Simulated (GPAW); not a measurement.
# MnSe (F-43m) in GPAW: single point with PBE

Aim: the single point of MnSe with PBE.

Everything below comes from runs of GPAW 26.7.0. Logs are shortened: lines on timing, memory, paths and dates and some standing lists are left out, and cuts for length are marked. The log counts tension as positive stress, the text compression.

**1. The structure**

It takes space group F-43m (No. 216, cubic). Conventional cell: a = 5.820 Å, b = 5.820 Å, c = 5.820 Å, α = 90.00°, β = 90.00°, γ = 90.00°. Se (site symmetry -43m) has 4 Mn at 2.52 Å as nearest neighbours. Around Mn (site symmetry -43m) lie 4 Se at 2.52 Å.

**2. Single point, PBE, collinear spin, ferromagnetic start**

The input, run.py:

```python
from ase.dft.bandgap import bandgap
from ase.io import read, write
from ase.units import GPa
from gpaw import GPAW, PW

atoms = read('MnSe.cif')
atoms.set_initial_magnetic_moments([0.0, 4.0])

calc = GPAW(mode=PW(450),
            xc='PBE',
            kpts={'size': (6, 6, 6), 'gamma': True},
            occupations={'name': 'fermi-dirac', 'width': 0.01},
            nbands=21,
            convergence={'density': 1e-05, 'energy': 1e-05},
            maxiter=150,
            txt='gpaw.txt')
atoms.calc = calc
energy = atoms.get_potential_energy()
forces = atoms.get_forces()
stress = atoms.get_stress()
calc.write('gs.gpw')
write('result.traj', atoms)
print(f'Energy: {energy:.6f} eV')
print('Forces (eV/A):')
print(forces.round(4))
print('Stress (GPa):', (stress / GPa).round(3))
print('Moments:', calc.get_magnetic_moments().round(3))
print('Fermi level:', round(calc.get_fermi_level(), 4), 'eV')
print(f'Gap: {bandgap(calc)[0]:.4f} eV, direct: {bandgap(calc, direct=True)[0]:.4f} eV')
```

The input, MnSe.cif:

```cif
data_MnSe
_cell_length_a 4.11536147
_cell_length_b 4.11536147
_cell_length_c 4.11536147
_cell_angle_alpha 60.00000000
_cell_angle_beta 60.00000000
_cell_angle_gamma 60.00000000
_space_group_name_H-M_alt 'P1'
_space_group_name_Hall 'P 1'
_space_group_IT_number 1
loop_
_space_group_symop_operation_xyz
'x,y,z'
loop_
_atom_site_label
_atom_site_type_symbol
_atom_site_symmetry_multiplicity
_atom_site_Wyckoff_symbol
_atom_site_fract_x
_atom_site_fract_y
_atom_site_fract_z
_atom_site_occupancy
Se1 Se 1 a 0.7500000000 0.7500000000 0.7500000000 1
Mn1 Mn 1 a 0.0000000000 0.0000000000 0.0000000000 1
```

Potentials or basis: GPAW PAW data sets (gpaw-data 1.2.1), pw.

On the command line:

```
OMP_NUM_THREADS=1 python run.py
```

gpaw.txt:

```text
__  _  _
 | _ |_)|_||  |
 |__||  | ||/\| - 26.7.0

Input parameters:
  mode=PW(ecut=450.00000000000006),
  convergence={'density': 1e-05, 'energy': 1e-05},
  kpts=MonkhorstPack(size=(6, 6, 6), gamma=True),
  maxiter=150,
  nbands=21,
  occupations=Occupations(name='fermi-dirac', width=0.01),
  xc=XC(name='PBE')

Diagonalizing LCAO Hamiltonian
Converting LCAO to pw mode

                         Se

       Mn

Atoms  # Å, Bohr magnetons
|   | symbol |        x |        y |        z |    initial magnetic moments |
|---|--------|----------|----------|----------|-----------------------------|
| 0 |     Se | 6.173042 | 3.564008 | 2.520134 | ( 0.0000,  0.0000,  0.0000) |
| 1 |     Mn | 0.000000 | 0.000000 | 0.000000 | ( 0.0000,  0.0000,  4.0000) |

Unit cell  # Å
| periodic |        x |        y |        z |  lengths |    angles |
|----------|----------|----------|----------|----------|-----------|
|      yes | 4.115361 | 0.000000 | 0.000000 | 4.115361 | 60.000000 |
|      yes | 2.057681 | 3.564008 | 0.000000 | 4.115361 | 60.000000 |
|      yes | 2.057681 | 1.188003 | 3.360179 | 4.115361 | 60.000000 |

Number of symmetries: 24
Symmetry operations  # r_c * U_cc + t_c -> r_c
|    | kind |            matrix            |
|----|------|------------------------------|
|  0 |  E   |  1, 0, 0,  0, 1, 0,  0, 0, 1 |
|  1 |  σ   |  1, 0, 0,  0, 0, 1,  0, 1, 0 |
|  2 |  σ   |  1, 0,-1,  0, 1,-1,  0, 0,-1 |
|  3 |  C3  |  1, 0,-1,  0, 0,-1,  0, 1,-1 |
|  4 |  C3  |  1,-1, 0,  0,-1, 1,  0,-1, 0 |
|  5 |  σ   |  1,-1, 0,  0,-1, 0,  0,-1, 1 |
|  6 |  σ   |  0, 1, 0,  1, 0, 0,  0, 0, 1 |
|  7 |  C3  |  0, 1, 0,  0, 0, 1,  1, 0, 0 |
|  8 |  C2  |  0, 1,-1,  1, 0,-1,  0, 0,-1 |
|  9 |  S4  |  0, 1,-1,  0, 0,-1,  1, 0,-1 |
| 10 |  C3  |  0, 0, 1,  1, 0, 0,  0, 1, 0 |
| 11 |  σ   |  0, 0, 1,  0, 1, 0,  1, 0, 0 |
| 12 |  S4  |  0, 0,-1,  1, 0,-1,  0, 1,-1 |
| 13 |  C3  |  0, 0,-1,  0, 1,-1,  1, 0,-1 |
| 14 |  S4  |  0,-1, 1,  1,-1, 0,  0,-1, 0 |
| 15 |  C2  |  0,-1, 1,  0,-1, 0,  1,-1, 0 |
| 16 |  C3  |  0,-1, 0,  1,-1, 0,  0,-1, 1 |
| 17 |  S4  |  0,-1, 0,  0,-1, 1,  1,-1, 0 |
| 18 |  S4  | -1, 1, 0, -1, 0, 1, -1, 0, 0 |
| 19 |  C3  | -1, 1, 0, -1, 0, 0, -1, 0, 1 |
| 20 |  C3  | -1, 0, 1, -1, 1, 0, -1, 0, 0 |
| 21 |  S4  | -1, 0, 1, -1, 0, 0, -1, 1, 0 |
| 22 |  σ   | -1, 0, 0, -1, 1, 0, -1, 0, 1 |
| 23 |  C2  | -1, 0, 0, -1, 0, 1, -1, 1, 0 |

BZ-sampling:
  Number of BZ points: 216
  Number of IBZ points: 16

  Monkhorst-Pack size: [6, 6, 6]
  Monkhorst-Pack shift: [0.08333333333333333, 0.08333333333333333, 0.08333333333333333]

K-points  # in reciprocal-cell coordinates
|     |                                coordinates |     weight |
|-----|--------------------------------------------|------------|
|   0 | (  0.00000000,   0.00000000,   0.00000000) | 0.00462963 |
|   1 | (  0.16666667,   0.16666667,   0.00000000) | 0.02777778 |
|   2 | (  0.16666667,   0.16666667,   0.16666667) | 0.03703704 |
|   3 | (  0.33333333,   0.16666667,   0.16666667) | 0.05555556 |
|   4 | (  0.33333333,   0.33333333,  -0.33333333) | 0.05555556 |
|   5 | (  0.33333333,   0.33333333,   0.00000000) | 0.02777778 |
|   6 | (  0.33333333,   0.33333333,   0.16666667) | 0.11111111 |
|   7 | (  0.33333333,   0.33333333,   0.33333333) | 0.03703704 |
|   8 | (  0.50000000,   0.33333333,  -0.33333333) | 0.11111111 |
|   9 | (  0.50000000,   0.33333333,  -0.16666667) | 0.05555556 |
| ... |                                            |            |
|  15 | (  0.50000000,   0.50000000,   0.50000000) | 0.01851852 |

Plane wave coefficients: 1090
Cutoff: 450.00000000000006 eV

Spin-components: 2 (collinear spins)
Bands:           21
Projectors:      11
Spin-degeneracy: 1
Datatype:        complex128

Density:
  Valence electrons: 21.0
  Components: 2
  Grid points: [21 21 21]
  Charge: 0.0  # |e|

Potential:
  Grid points: [21 21 21]

species:
  Se:
    name:    Selenium
    Z:       34.0
    valence: 6
    core:    28
    charge:  0.0  # [|e|]
    compensation charges:
      type: gauss
      rc: 0.27  # [Å]
      lmax: 2
    cutoffs:
      filter: 1.77  # [Å]
      core: 2.67  # [Å]
    projectors
    | kind |    occ | energy [eV] | rcut [Å] |
    |------|--------|-------------|----------|
    |   4s |  2.000 |     -17.277 |    0.847 |
    |   4p |  4.000 |      -6.512 |    1.005 |
    |    s |        |       9.935 |    0.847 |
    |    p |        |      20.699 |    1.005 |
    |    d |        |       0.000 |    0.847 |

    Using partial waves for Se as LCAO basis

  Mn:
    name:    Manganese
    Z:       25.0
    valence: 15
    core:    10
    charge:  0.0  # [|e|]
    compensation charges:
      type: gauss
      rc: 0.38  # [Å]
      lmax: 2
    cutoffs:
      filter: 2.14  # [Å]
      core: 0.86  # [Å]
    projectors
    | kind |    occ | energy [eV] | rcut [Å] |
    |------|--------|-------------|----------|
    |   3s |  2.000 |     -85.859 |    1.275 |
    |   4s |  2.000 |      -5.106 |    1.275 |
    |   3p |  6.000 |     -54.597 |    1.281 |
    |   4p |  0.000 |      -1.371 |    1.281 |
    |   3d |  5.000 |      -6.771 |    1.138 |
    |    d |        |      20.441 |    1.138 |

    Using partial waves for Mn as LCAO basis

Reference energy: -97617.620203  # eV

eigensolver:
  PPCG
  Converge bands: occupied
  niter=2

density mixing:
  MSR1-Mixer
  Pratt-step length: 0.05
  Maximum mixing coefficient: 0.75
  Old densities: 10
  SVD Regularization: 0.005
  Good broyden scale: 1.0
  Trust region scale: 1.0
  Backstep threshold: 4.0
  History deletion threshold: 6.0
  Fourier metric: weight=20.0, sigma=0.015

occupation numbers:
  Fermi-Dirac:
    width: 0.0100  # eV

poisson solver:
  ecut: 3600.0000000000005  # eV

xc functional:
[... 7 lines left out ...]

SCF iterations
|iter     | |      energy | eigst |  dens |  magmom |
|---------|-|-------------|-------|-------|---------|
|iter:   1| |  -13.772514 | -0.04 |       |  +4.0041|
|iter:   2| |  -13.742804 | -2.19 | -1.05 |  +4.0395|
|iter:   3| |  -13.752386 | -2.23 | -1.09 |  +4.4614|
|iter:   4| |  -13.766087 | -2.66 | -1.51 |  +4.6471|
|iter:   5| |  -13.769501 | -3.51 | -1.84 |  +4.7336|
|iter:   6| |  -13.771820 | -3.90 | -2.17 |  +4.8302|
|iter:   7| |  -13.771843 | -5.58 | -2.89 |  +4.8322|
|iter:   8| |  -13.771863c| -5.85 | -3.27 |  +4.8396|
|iter:   9| |  -13.771866c| -6.39 | -3.75 |  +4.8434|
|iter:  10| |  -13.771866c| -7.69c| -4.39 |  +4.8434|
|iter:  11| |  -13.771866c| -8.39c| -5.08c|  +4.8434|

Converged in 11 steps
Energy contributions relative to reference atoms: (reference = -97617.620203)

Energy contributions:
  Kinetic:          21.326830
  Coulomb:         -18.621752
  Zero:              0.075955
  External:          0.000000
  Xc:              -16.552596
  Entropy:          -0.000605
  Spinorbit:         0.000000
  ----------------------------
  Free energy:     -13.772169
  Extrapolated:    -13.771866

dipole moment: (-13.315540, -7.687731, -5.436047)  # |e|*Ang

Total magnetic moment: (0.000000, 0.000000, 4.843399)

Local magnetic moments
|        x |        y |        z |
|----------|----------|----------|
| 0.000000 | 0.000000 | 0.047040 |  # Se   0
| 0.000000 | 0.000000 | 4.187424 |  # Mn   1

Fermi level: 4.956
Eigenvalues  # (at kpt = [0.000, 0.000, 0.000])
| band index |      eig [eV] | occ [0-1] |      eig [eV] | occ [0-1] |
|------------|---------------|-----------|---------------|-----------|
|          0 |       -77.063 |     1.000 |       -72.431 |     1.000 |
|          1 |       -45.857 |     1.000 |       -41.325 |     1.000 |
|          2 |       -45.857 |     1.000 |       -41.325 |     1.000 |
|          3 |       -45.857 |     1.000 |       -41.325 |     1.000 |
|          4 |        -9.094 |     1.000 |        -8.870 |     1.000 |
|          5 |         0.231 |     1.000 |         1.853 |     1.000 |
[... 9 lines left out ...]
|         15 |        10.298 |     0.000 |        11.369 |     0.000 |
|         16 |        10.298 |     0.000 |        11.369 |     0.000 |
|        ... |               |           |               |           |
|         20 |        16.430 |     0.000 |        17.266 |     0.000 |

No gap
No difference between direct/indirect transitions

Forces  # eV/Ang
|        x |       y |        z |
|----------|---------|----------|
| -0.00000 | 0.00000 |  0.00000 |  # Se   0
|  0.00000 | 0.00000 | -0.00000 |  # Mn   1

Stress tensor  # eV/Ang^3
|         x |         y |         z |
|-----------|-----------|-----------|
| -0.013741 |  0.000000 |  0.000000 |
|  0.000000 | -0.013741 |  0.000000 |
|  0.000000 |  0.000000 | -0.013741 |

# Writing to gs.gpw (mode='')
```

Wall time 19 s (1 thread of Arm Neoverse V2, shared host); peak memory 0.15 GiB.

Results:

| Item | Value |
| --- | --- |
| Free energy | -13.7722 eV |
| Pressure | 2.2 GPa |
| Band gap on the k mesh | none (metal or under the smearing width) |
| Net moment | 4.84 μB per cell |
| Site moments | Se +0.05; Mn +4.19 μB |

Levels at points of the mesh, in eV from the Fermi level:
Spin up:
| k point | band 11 | band 12 | band 13 | band 14 | band 15 | band 16 |
| --- | --- | --- | --- | --- | --- | --- |
| (0.00, 0.00, 0.00) | 0.30 | 0.30 | 0.30 | 0.57 | 5.34 | 5.34 |
| (0.50, 0.50, 0.00) | -2.88 | -2.23 | -2.23 | 2.40 | 3.83 | 9.20 |
| (0.50, 0.50, 0.50) | -3.02 | -0.78 | -0.78 | 2.42 | 5.86 | 5.86 |
Spin down:
```
           k point  band 6  band 7  band 8  band 9  band 10  band 11
(0.00, 0.00, 0.00)   -3.10   -3.10   -3.10    0.71     0.71     1.58
(0.50, 0.50, 0.00)   -4.99   -3.21   -3.21   -0.08     0.69     1.06
(0.50, 0.50, 0.50)   -5.09   -3.05   -3.05    0.70     0.81     0.81
```

Caveat: the cutoff is short for stress and forces, so pressures can be off by a GPa or more; a cell with one magnetic atom can't hold antiferromagnetic order, which such compounds often take; semilocal functionals often make such compounds metallic where correlation or magnetic order opens a gap, which also shifts bond lengths.
